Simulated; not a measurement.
**TiCl3: from the listed structure to its properties**

This session takes TiCl3 and sets out to find the equilibrium cell and see whether it has a gap, which orbitals make up the states near it and how charge is shared.

Program: an electronic-structure code. Level of theory: DFT PBE+D3(BJ), scalar-relativistic, plane waves, PAW. These are calculated values, not measurements.

### Step 1. Starting point

Symmetry: R-3, No. 148, trigonal system. The conventional cell has a = 6.121 Å, b = 6.121 Å, c = 17.500 Å, α = 90.00°, β = 90.00°, γ = 120.00°. Ti (site symmetry 3) is surrounded by 6 Cl at 2.46 to 2.47 Å. Cl (site symmetry 1) is surrounded by 2 Ti at 2.46 to 2.47 Å.

As a file:

```xyz
8
Lattice="3.0605 1.7670 5.8333 -3.0605 1.7670 5.8333 0.0000 -3.5340 5.8333" Properties=species:S:1:pos:R:3 pbc="T T T"
Ti    0.0000    0.0000    5.8327
Ti    0.0000    0.0000   11.6672
Cl   -1.0204    1.7670    7.2158
Cl   -1.0201   -1.7672    7.2158
Cl    2.0404    0.0002    7.2158
Cl    1.0204   -1.7670   10.2842
Cl    1.0201    1.7672   10.2842
Cl   -2.0404   -0.0002   10.2842
```

The structure comes from the Crystallography Open Database.

### Step 2. A first look at the start

Contents of input.yaml:

```yaml
crystal:
  lattice:
    - [3.0605, 1.7669804989, 5.8333333333]
    - [-3.0605, 1.7669804989, 5.8333333333]
    - [0.0, -3.5339609977, 5.8333333333]
  atoms:
    - { symbol: Ti, position: [0.3333, 0.3333, 0.3333], spin: 1.0 }
    - { symbol: Ti, position: [0.6667, 0.6667, 0.6667], spin: 1.0 }
    - { symbol: Cl, position: [0.4123, 0.7457, 0.079] }
    - { symbol: Cl, position: [0.079, 0.4123, 0.7457] }
    - { symbol: Cl, position: [0.7457, 0.079, 0.4123] }
    - { symbol: Cl, position: [0.5877, 0.2543, 0.921] }
    - { symbol: Cl, position: [0.921, 0.5877, 0.2543] }
    - { symbol: Cl, position: [0.2543, 0.921, 0.5877] }
basis:
  ecutwfc: 420
kpoints:
  mp_grid: { grid: [6, 6, 6] }
hamiltonian:
  xc: pbe
  dispersion: d3bj
scf:
  occupations: { method: gaussian, width: 0.1 }
  lower_state_search: "off"
output:
  forces: true
  stress: true
  eigenvalues: true
  populations: true
magnetization:
  spin_polarized: true
```

The run is started by

```bash
dft run input.yaml --threads 2 --pin off --max-ram 5120MiB --backend cpu --events-out ev --progress --plain --runs-dir out
```

What it wrote, shortened:

```text
[...]
SCF converged after 14 iterations
Magnetization: 2.0000 μB (34.0000 up, 32.0000 down)
Absolute magnetization: 2.2022 μB (∫|ρ↑−ρ↓|, with the PAW one-centre terms)
Spin contamination: 0.0172 ħ² per cell (⟨S²⟩ above its minimum at these occupations)
[...]
Free energy (F): -11490.868773 eV
[...]
E sigma→0 (E₀):  -11490.849900 eV
Entropy (-TS):   -0.037746 eV (-4.718 meV/atom)
Fermi energy:    5.150803 eV
[...]
--- Forces (eV/Å), atoms counted from 1 ---
  atom   1  Ti     0.00000000     0.00000000     0.00109401
  atom   2  Ti    -0.00000000    -0.00000000    -0.00109401
  atom   3  Cl     0.43857821     0.00305264    -0.27966807
[...]
  atom   7  Cl     0.22193277    -0.37829356     0.27966807
  atom   8  Cl     0.21664545     0.38134619     0.27966807
[...]
--- Stress (GPa, compression-positive) ---
       -4.116605      -0.000000      -0.000000
        0.000000      -4.116605       0.000000
       -0.000000       0.000000      -2.060785
  P = ⅓ Tr σ = -3.4313 GPa (-34.313 kbar)
--- Band table (eV; the first three rows and the last of 80) ---
[...]
--- Löwdin populations: 8 sites ---
  site symbol       q [e]    m [muB]
     0     Ti     11.0057     1.0196
     1     Ti     11.0057     1.0196
     2     Cl      7.2837    -0.0126
     3     Cl      7.2837    -0.0126
     4     Cl      7.2837    -0.0126
     5     Cl      7.2837    -0.0126
     6     Cl      7.2837    -0.0126
     7     Cl      7.2837    -0.0126
  spilling = 0.004340 (of n_electrons = 66.000000)
```

It took 45 s on 2 threads of Intel Xeon at 2.70GHz, shared host; peak memory 0.79 GiB.

By site:

```csv
atom,moment in the atom's sphere (μB),Löwdin electrons
Ti1,0.79,11.01
Ti2,0.79,11.01
Cl3,-0.01,7.28
Cl4,-0.01,7.28
Cl5,-0.01,7.28
Cl6,-0.01,7.28
Cl7,-0.01,7.28
Cl8,-0.01,7.28
```

The Löwdin counts miss 0.29 of the 66 electrons, which the atomic orbitals do not span, so they are no charges.

The probe gives pressure -3.4 GPa, largest force 0.52 eV/Å, gap on this mesh none (metal).

### Step 3. Full relaxation

input.yaml: that of step 2 with these lines changed.

```diff
@@ -6,4 +6,4 @@
   atoms:
-    - { symbol: Ti, position: [0.3333, 0.3333, 0.3333], spin: 1.0 }
-    - { symbol: Ti, position: [0.6667, 0.6667, 0.6667], spin: 1.0 }
+    - { symbol: Ti, position: [0.3333, 0.3333, 0.3333], spin: 0.87 }
+    - { symbol: Ti, position: [0.6667, 0.6667, 0.6667], spin: 0.87 }
     - { symbol: Cl, position: [0.4123, 0.7457, 0.079] }
@@ -23,3 +23,2 @@
   occupations: { method: gaussian, width: 0.1 }
-  lower_state_search: "off"
 output:
@@ -29,3 +28,12 @@
   populations: true
+  write_density: true
+  write_potential: true
+  elf: true
+  volumetric_format: npy
 magnetization:
   spin_polarized: true
+relax:
+  adjacent_minimum: "off"
+  f_tol: 0.005
+  max_steps: 80
+  cell: { stress_tol: 0.05 }
```

The run is started by

```bash
dft run input.yaml --threads 2 --pin off --max-ram 5120MiB --backend cpu --events-out ev --progress --plain --runs-dir out
```

What it wrote:

```text
Warning: RAYON_NUM_THREADS=2 ignored (pool sized by the plan → 2); use --threads N
Engine: dft, x86_64-unknown-linux-gnu
Pseudopotentials: kind: paw
Pseudopotential: Ti, paw, valence charge 12, recommended cutoff 420 eV (normal), Ti.paw
Pseudopotential: Cl, paw, valence charge 7, recommended cutoff 420 eV (normal), Cl.paw
Functional definition: PBE
  parameter kappa = 0.804
  parameter beta = 0.06672455060314922
  exchange = pbe_x(kappa = kappa, mu = beta*pi^2/3)
  correlation = pbe_c(beta = beta)
Crystal: 8 atoms, lattice volume = 189.275 Å³
Basis set: ecut = 420 eV, 3715 PW (Γ), exchange–correlation on 96×96×96 points (8 copies of the dense FFT grid, shifted against one another)
Bands: 42, of which v1, the nominal top of the filled ones, is band 33 counted from 1 (32 counted from 0)
Symmetry: 6 space group operations
Space group: R-3 (ITA 148), of the structure as read, at distance tolerance 5.7e-5 Å
Magnetic group: BNS 148.17 (UNI 1247), of the structure as read, at distance tolerance 5.7e-5 Å
k-points: 40 of 216
Non-local potential: Ti, projectors of the file, l = 0: 3, l = 1: 2, l = 2: 3, l = 3: 1
Non-local potential: Cl, projectors of the file, l = 0: 2, l = 1: 2, l = 2: 2
PAW form: soft (Blöchl's): semilocal exchange-correlation on the pseudo side does not see the compensation charge
PAW one-centre angular grid: Ti, 590 points (default); XC on 64 Gauss nodes
PAW one-centre angular grid: Cl, 110 points (default); XC on 64 Gauss nodes
Initial density: superposition of atomic densities (chi_scale 0.1, normalization cell, long waves kept (reshape's long-wave potential 0.09 eV rms))
Starting moments: Σ|m| = 1.74 μB on 2 of 8 sites
Initial wavefunctions: pseudopotential atomic-orbital guess
Functional: x = pbe(κ = 0.804, μ = 0.2195149727645171), c = pbe(β = 0.06672455060314922)
SCF iter   1: F=—  HF=-11494.453452 eV  |F-HF|=—  |Δ(HF+E_count)|=         —  Δρ=4.67e-2 (↑4.67e-2 ↓3.49e-2)  dr2=3.06e1  dr2_m=1.44e-1  M=2.000 μB ∫|m|=2.136 μB  β_m=0.30  ethr=3.10e-3  ⟨swp⟩=6.8  Hψ=13981  notcnv=0
Mixer restart at iter 1: flushing history
preconditioner: auto → Kerker (q_TF=auto, 2.289 Å⁻¹)  [metal: Δε(μ)=0.018 eV  Ē_g=6.945 eV  σ=0.100 eV  W_gap=0.10  n_scr=34 (ndim 8)  ℏωp=19.1 eV  f_vac=0.021  D(μ)=8.37/eV (n_scr^D=70)]
spin=Collinear: Kerker preconditioning applied to the charge; magnetization (m = ρ↑ − ρ↓) channel mixes plain (no charge-response kernel on spin).
SCF iter   2: F=—  HF=-11493.103968 eV  |F-HF|=—  |Δ(HF+E_count)|=    1.35e0  Δρ=2.38e-2 (↑2.38e-2 ↓1.92e-2)  dr2=1.17e1  dr2_m=4.93e-2  M=2.000 μB ∫|m|=2.155 μB  β_m=0.46  ethr=3.10e-3  ⟨swp⟩=3.0  Hψ=7516  notcnv=0  defer=149
SCF iter   3: F=—  HF=-11491.063043 eV  |F-HF|=—  |Δ(HF+E_count)|=    2.04e0  Δρ=7.42e-3 (↑7.42e-3 ↓6.83e-3)  dr2=1.54e0  dr2_m=3.35e-3  M=2.000 μB ∫|m|=2.200 μB  β_m=0.66  ethr=3.10e-3  ⟨swp⟩=3.0  Hψ=6271  notcnv=0  defer=153
SCF iter   4: F=—  HF=-11490.823589 eV  |F-HF|=—  |Δ(HF+E_count)|=   2.39e-1  Δρ=4.64e-3 (↑4.64e-3 ↓3.99e-3)  dr2=2.15e-1  dr2_m=4.96e-4  M=2.000 μB ∫|m|=2.219 μB  β_m=0.83  ethr=2.34e-3  ⟨swp⟩=2.3  Hψ=5722  notcnv=0  defer=185
SCF iter   5: F=—  HF=-11490.855595 eV  |F-HF|=—  |Δ(HF+E_count)|=         —  Δρ=1.51e-3 (↑1.51e-3 ↓1.09e-3)  dr2=2.92e-2  dr2_m=3.92e-4  M=2.000 μB ∫|m|=2.213 μB  β_m=0.83  ethr=3.26e-4  ⟨swp⟩=2.5  Hψ=6440  notcnv=0  defer=185
Mixer restart at iter 5: flushing history
SCF iter   6: F=—  HF=-11490.865180 eV  |F-HF|=—  |Δ(HF+E_count)|=   9.59e-3  Δρ=5.92e-4 (↑5.92e-4 ↓5.88e-4)  dr2=1.26e-2  dr2_m=6.07e-6  M=2.000 μB ∫|m|=2.209 μB  β_m=0.92  ethr=4.43e-5  ⟨swp⟩=2.5  Hψ=5296  notcnv=0  defer=196
SCF iter   7: F=—  HF=-11490.867866 eV  |F-HF|=—  |Δ(HF+E_count)|=   2.69e-3  Δρ=3.25e-4 (↑3.25e-4 ↓3.03e-4)  dr2=3.01e-3  dr2_m=3.59e-6  M=2.000 μB ∫|m|=2.207 μB  β_m=0.96  ethr=1.91e-5  ⟨swp⟩=2.7  Hψ=4968  notcnv=0  defer=196
SCF iter   8: F=—  HF=-11490.868745 eV  |F-HF|=—  |Δ(HF+E_count)|=   8.79e-4  Δρ=2.34e-4 (↑2.34e-4 ↓1.55e-4)  dr2=4.01e-4  dr2_m=4.06e-6  M=2.000 μB ∫|m|=2.203 μB  β_m=0.98  ethr=4.56e-6  ⟨swp⟩=2.0  Hψ=4902  notcnv=0  defer=196
SCF iter   9: F=—  HF=-11490.868741 eV  |F-HF|=—  |Δ(HF+E_count)|=   4.07e-6  Δρ=8.46e-5 (↑8.46e-5 ↓4.72e-5)  dr2=4.62e-5  dr2_m=1.44e-6  M=2.000 μB ∫|m|=2.205 μB  β_m=0.99  ethr=6.07e-7  ⟨swp⟩=2.2  Hψ=5642  notcnv=0  defer=196
SCF iter  10: F=—  HF=-11490.868767 eV  |F-HF|=—  |Δ(HF+E_count)|=   2.54e-5  Δρ=2.80e-5 (↑2.80e-5 ↓1.75e-5)  dr2=7.87e-6  dr2_m=1.81e-7  M=2.000 μB ∫|m|=2.205 μB  β_m=0.99  ethr=7.01e-8  ⟨swp⟩=2.1  Hψ=5081  notcnv=0  defer=196
SCF iter  11: F=—  HF=-11490.868773 eV  |F-HF|=—  |Δ(HF+E_count)|=   6.26e-6  Δρ=8.07e-6 (↑8.07e-6 ↓4.53e-6)  dr2=4.25e-7  dr2_m=2.16e-8  M=2.000 μB ∫|m|=2.205 μB  β_m=1.00  ethr=1.19e-8  ⟨swp⟩=2.0  Hψ=5478  notcnv=0  defer=196
SCF iter  12: F=-11490.868773 eV  HF=-11490.868773 eV  |F-HF|=4.72e-8  |Δ(HF+E_count)|=   2.68e-7  Δρ=1.74e-6 (↑1.74e-6 ↓1.54e-6)  dr2=2.90e-8  dr2_m=4.09e-10  M=2.000 μB ∫|m|=2.205 μB  ethr=1.52e-10  ⟨swp⟩=11.0  Hψ=23650  notcnv=0
SCF 1 converged in 12 iterations: F = -11490.868773 eV  dr2 = 2.90e-8
relax step   1: F+E_penalty+E_count = -11490.86877331 eV  Δ(F+E_penalty+E_count) = +0.000e0 eV  max|allowed force component| = 4.386e-1 eV/Å  Δτ_max = 0.0000 Å  P = -3.431 GPa  Ω = 189.275 Å³  (12 SCF iters, dr2 threshold 1.00e-7 eV, accepted)
[... 18 lines left out ...]
relax step   2: F+E_penalty+E_count = -11491.02056757 eV  Δ(F+E_penalty+E_count) = -1.518e-1 eV  max|allowed force component| = 2.117e-1 eV/Å  Δτ_max = 0.1151 Å  P = -0.400 GPa  Ω = 179.701 Å³  energy of the carried Pulay correction = +3.731e-4 eV  (9 SCF iters, dr2 threshold 8.00e-7 eV, accepted)
[... 15 lines left out ...]
relax step   3: F+E_penalty+E_count = -11491.05131720 eV  Δ(F+E_penalty+E_count) = -3.075e-2 eV  max|allowed force component| = 8.714e-2 eV/Å  Δτ_max = 0.0743 Å  P = +0.212 GPa  Ω = 182.864 Å³  energy of the carried Pulay correction = +2.477e-4 eV  (9 SCF iters, dr2 threshold 8.00e-7 eV, accepted)
[... 14 lines left out ...]
relax step   4: F+E_penalty+E_count = -11491.05603780 eV  Δ(F+E_penalty+E_count) = -4.721e-3 eV  max|allowed force component| = 5.170e-3 eV/Å  Δτ_max = 0.0206 Å  P = -0.076 GPa  Ω = 180.789 Å³  energy of the carried Pulay correction = +3.297e-4 eV  (8 SCF iters, dr2 threshold 4.75e-7 eV, accepted)
[... 14 lines left out ...]
relax step   5: F+E_penalty+E_count = -11491.05614109 eV  Δ(F+E_penalty+E_count) = -1.033e-4 eV  max|allowed force component| = 1.982e-3 eV/Å  Δτ_max = 0.0019 Å  P = -0.011 GPa  Ω = 180.360 Å³  energy of the carried Pulay correction = +3.468e-4 eV  (8 SCF iters, dr2 threshold 1.64e-8 eV, accepted)
[... 12 lines left out ...]
relax step   6: F+E_penalty+E_count = -11491.05574136 eV  Δ(F+E_penalty+E_count) = +3.997e-4 eV  max|allowed force component| = 1.906e-3 eV/Å  Δτ_max = 0.0000 Å  P = -0.009 GPa  Ω = 180.360 Å³  stress off target by 2.00e-2 GPa  SCF on the basis re-selected at this cell (its energy is not comparable with the rows above)  (7 SCF iters)
basis re-selected at this cell: Δ(F+E_penalty+E_count) = +3.997e-4 eV, ΔP = +0.002 GPa vs the last step (what re-selecting the basis moved, of the pressure what is left beyond the Pulay correction that the steps carried, after the strain that the cell walked since its last selection, with what the two solves' SCF thresholds leave and, on support functions, any second-order correction that the steps lacked; it is no measure of the basis error at this ecutwfc). This SCF's stress stands 2.00e-2 GPa from its target on what of the cell is left free (relax.cell.stress_tol is 5.00e-2 GPa) and its largest allowed force component is 1.91e-3 eV/Å (relax.f_tol is 5.00e-3 eV/Å): within both
SCF converged after 7 iterations
Magnetization: 2.0000 μB (34.0000 up, 32.0000 down)
Absolute magnetization: 2.1599 μB (∫|ρ↑−ρ↓|, with the PAW one-centre terms)
Spin contamination: 0.0142 ħ² per cell (⟨S²⟩ above its minimum at these occupations)
Per-site moments (μB) at R_I (Å): [(0.757023734768091, 0.9944636906054298), (0.7570237347680913, 0.9944636906054298), (0.00024208045357127257, 0.9944636906054305), (0.00024208045357129536, 0.9944636906054298), (0.00024208045357134862, 0.9944636906054299), (0.00024208045357126975, 0.9944636906054304), (0.00024208045357138888, 0.9944636906054298), (0.00024208045357122955, 0.9944636906054302)]
Free energy (F): -11491.055741 eV
Harris-Foulkes:  -11491.055741 eV  (|F-HF|=2.55e-11)
Internal energy: -11491.027233 eV  (E = F + TS)
E sigma→0 (E₀):  -11491.041487 eV
Entropy (-TS):   -0.028509 eV (-3.564 meV/atom)
Fermi energy:    5.841794 eV
--- Per-component energies (eV) ---
  E_band       = -606.196368
  E_kinetic    = 1510.133097
  E_local      = -4458.431573  (includes V_loc(G=0)·N_el)
  E_nonlocal   = 186.760199
  E_hartree    = 1725.959130
  E_xc         = -837.804699
  E_vxc        = -976.218807  (∫ρ·V_xc dr)
  E_paw        = -6049.587038  (= ΣΔE_a)
  E_vpaw       = -320.358620  (= ΣTr[D̂ρ^β])
  E_aug_tail   = 0.000797  (compensation charges beyond the density's cutoff)
  E_ewald      = -3566.033301
  E_disp       = -2.023845  (pairwise vdW)
  E_smearing   = -0.028509  (= −TS)
  E_closure    = -0.000000  (closes the sum)
  Σ components = -11491.055741   (vs F -11491.055741, Δ=0.00e0)
--- Forces (eV/Å), atoms counted from 1 ---
  atom   1  Ti    -0.00000000     0.00000000     0.00138119
  atom   2  Ti     0.00000000    -0.00000000    -0.00138119
  atom   3  Cl     0.00055220    -0.00055973    -0.00190603
  atom   4  Cl     0.00020864     0.00075809    -0.00190603
  atom   5  Cl    -0.00076084    -0.00019835    -0.00190603
  atom   6  Cl    -0.00055220     0.00055973     0.00190603
  atom   7  Cl    -0.00020864    -0.00075809     0.00190603
  atom   8  Cl     0.00076084     0.00019835     0.00190603
  max |Σ_I F_I| component: 5.31e-18 eV/Å
--- Stress (GPa, compression-positive) ---
       -0.003222      -0.000000       0.000000
        0.000000      -0.003222      -0.000000
        0.000000      -0.000000      -0.020038
  P = ⅓ Tr σ = -0.0088 GPa (-0.088 kbar)
--- Band table (eV; the first three rows and the last of 80) ---
  k-point 0 ↑: bands = ["-52.6419", "-52.6337", "-28.9484", "-28.9484", "-28.8912", "-28.8912", "-28.8629", "-28.8420", "-10.9037", "-10.0217", "-9.8898", "-9.8898", "-9.8255", "-9.8255", "-0.4213", "0.0256", "0.4104", "0.4104", "0.4248", "0.4248", "0.9369", "1.2822", "1.2822", "1.3306", "1.5937", "1.5937", "1.8726", "2.9063", "2.9063", "3.0824", "3.2502", "3.2502", "5.8521", "5.8521", "5.8745", "6.0439", "6.2456", "6.2456", "7.8943", "7.8943", "8.1198", "8.1198"]
[... 3 lines left out ...]
--- Relaxed structure (5 steps of the walk, 5 accepted, 1 SCFs on fresh bases) ---
  F+E_penalty+E_count = -11491.05574136 eV   max|allowed force component| = 1.906e-3 eV/Å   (the final SCF, on the basis selected at the relaxed cell)
  cell:  # Å, volume = 180.3598 Å³
    - [2.9776735275514055, 1.7191606127074037, 5.872120030170475]
    - [-2.9776735275514055, 1.7191606127074037, 5.872120030170475]
    - [3.850633466643193e-18, -3.438321225364475, 5.872120030185211]
  atoms:
    - { symbol: Ti, position: [0.3333902357324144, 0.3333902357324144, 0.33339023573241433] }
    - { symbol: Ti, position: [0.6666097642675856, 0.6666097642675856, 0.6666097642675852] }
    - { symbol: Cl, position: [0.42182098870924667, 0.737919212949461, 0.07944979033837646] }
    - { symbol: Cl, position: [0.0794497903383764, 0.42182098870924656, 0.7379192129494607] }
    - { symbol: Cl, position: [0.737919212949461, 0.07944979033837646, 0.4218209887092465] }
    - { symbol: Cl, position: [0.5781790112907531, 0.26208078705053894, 0.9205502096616232] }
    - { symbol: Cl, position: [0.9205502096616235, 0.5781790112907533, 0.26208078705053883] }
    - { symbol: Cl, position: [0.26208078705053894, 0.9205502096616234, 0.5781790112907531] }
--- Löwdin populations: 8 sites ---
  site symbol       q [e]    m [muB]
     0     Ti     11.0643     0.9942
     1     Ti     11.0643     0.9942
     2     Cl      7.2623    -0.0053
     3     Cl      7.2623    -0.0053
     4     Cl      7.2623    -0.0053
     5     Cl      7.2623    -0.0053
     6     Cl      7.2623    -0.0053
     7     Cl      7.2623    -0.0053
  spilling = 0.004508 (of n_electrons = 66.000000)
```

It took 4.5 min on 2 threads of Intel Xeon at 2.70GHz, shared host; peak memory 0.86 GiB.

Step by step:

```csv
step,E - E(step 1) (eV/cell),largest force component (eV/Å),pressure (GPa),volume (Å³)
1,0.0000,0.4386,-3.43,189.27
2,-0.1518,0.2117,-0.40,179.70
3,-0.1825,0.0871,0.21,182.86
4,-0.1873,0.0052,-0.08,180.79
5,-0.1874,0.0020,-0.01,180.36
6,-0.1870,0.0019,-0.01,180.36
```

Step 1 is the start. Step 6 repeats the geometry before it on a plane-wave basis chosen anew for that cell, so its energy need not be comparable with the rows above.

Lengths and angles in the start's conventional setting:

|  | before | after | change |
| --- | --- | --- | --- |
| a (Å) | 6.121 | 5.955 | -2.7 % |
| b (Å) | 6.121 | 5.955 | -2.7 % |
| c (Å) | 17.500 | 17.616 | +0.7 % |
| volume (Å³/atom) | 23.66 | 22.54 | -4.7 % |
| shortest distance (Å) | 2.464 | 2.411 | -2.2 % |
| space group (0.01 Å) | R-3 | R-3 | same |

Forces and stress were held to the start's 6 operations: a distortion of lower symmetry was not tested.

By site:

```csv
atom,moment in the atom's sphere (μB),Löwdin electrons
Ti1,0.76,11.06
Ti2,0.76,11.06
Cl3,0.00,7.26
Cl4,0.00,7.26
Cl5,0.00,7.26
Cl6,0.00,7.26
Cl7,0.00,7.26
Cl8,0.00,7.26
```

The Löwdin counts miss 0.30 of the 66 electrons, which the atomic orbitals do not span, so they are no charges.

Axes a, b and c in the maps are those of this run's conventional cell (a, b, c = 5.955, 5.955, 17.616 Å).

Density in a lattice plane of the grid's cell (edges 5.96 and 17.62 Å, at 0.000 of the third edge), which holds Ti and Cl.

Ten even steps from '0' (0.01 e/Å³) to '9' (8.55 e/Å³):
```
00110000
00110000
00000000
00000000
00000110
40000100
91000001
00210000
00110000
00000000
00000110
00000120
91000001
40010000
00110000
00000000
00000000
00000110
00000110
00000000
```
Columns run along the first of these edges and rows up along the second, over one cell in 8 and 20 even steps from the bottom left corner. Atoms in the plane (fractional): Ti at (1.00, 0.67), Ti at (1.00, 0.33), Cl at (0.33, 0.59), Cl at (0.34, 0.92), Cl at (0.32, 0.25), Cl at (0.67, 0.41), Cl at (0.66, 0.08), Cl at (0.68, 0.75).

ELF in the same plane.

Ten even steps from ' ' (0.00) to '@' (0.89):
```
  ++@@%%%%      
  **@@%%@@      
    **%%::      
        ==@@@@--
        @@**%%##
##::    **@@@@..
----**##::    ==
  ++%%**@@      
  ++@@@@##      
    ..::  ::..  
        ##@@@@++
        @@**%%++
--==    ::##**--
##..@@@@**    ::
  ##%%**@@      
  --@@@@==      
        ::%%**  
        @@%%@@**
        %%%%@@++
    ::--..--::  
```
Columns run along the first of these edges and rows up along the second, over one cell in 8 and 20 even steps from the bottom left corner. Atoms in the plane (fractional): Ti at (1.00, 0.67), Ti at (1.00, 0.33), Cl at (0.33, 0.59), Cl at (0.34, 0.92), Cl at (0.32, 0.25), Cl at (0.67, 0.41), Cl at (0.66, 0.08), Cl at (0.68, 0.75).

Both are smooth fields of the valence electrons: close to the nuclei they are not physical.

Spin density (up less down) in a lattice plane of the grid's cell (edges 5.96 and 17.62 Å, at 0.000 of the third edge), which holds Ti and Cl.

Values in e/Å³, 12 rows by 6 columns:
```
0.00 0.00 0.01 0.00 0.00 0.00
0.00 0.00 0.00 0.00 0.00 0.00
0.02 0.00 0.00 0.00 0.01 0.00
0.77 0.05 0.00 0.00 0.00 0.05
0.02 0.00 0.01 0.00 0.00 0.00
0.00 0.00 0.00 0.00 0.00 0.00
0.02 0.00 0.00 0.00 0.01 0.00
0.77 0.05 0.00 0.00 0.00 0.05
0.02 0.00 0.01 0.00 0.00 0.00
0.00 0.00 0.00 0.00 0.00 0.00
0.00 0.00 0.00 0.00 0.01 0.00
0.00 0.00 0.00 0.01 0.00 0.00
```
Columns run along the first of these edges and rows up along the second, over one cell in 6 and 12 even steps from the bottom left corner. Atoms in the plane (fractional): Ti at (1.00, 0.67), Ti at (1.00, 0.33), Cl at (0.33, 0.59), Cl at (0.34, 0.92), Cl at (0.32, 0.25), Cl at (0.67, 0.41), Cl at (0.66, 0.08), Cl at (0.68, 0.75).

Maxima of ELF outside the ion cores: 0.90 beside Cl, off the lines to its neighbours, 0.8 Å from Cl; 0.90 in the shell around Cl, 0.8 Å from Cl.

(Continued in part 2 of 3.)
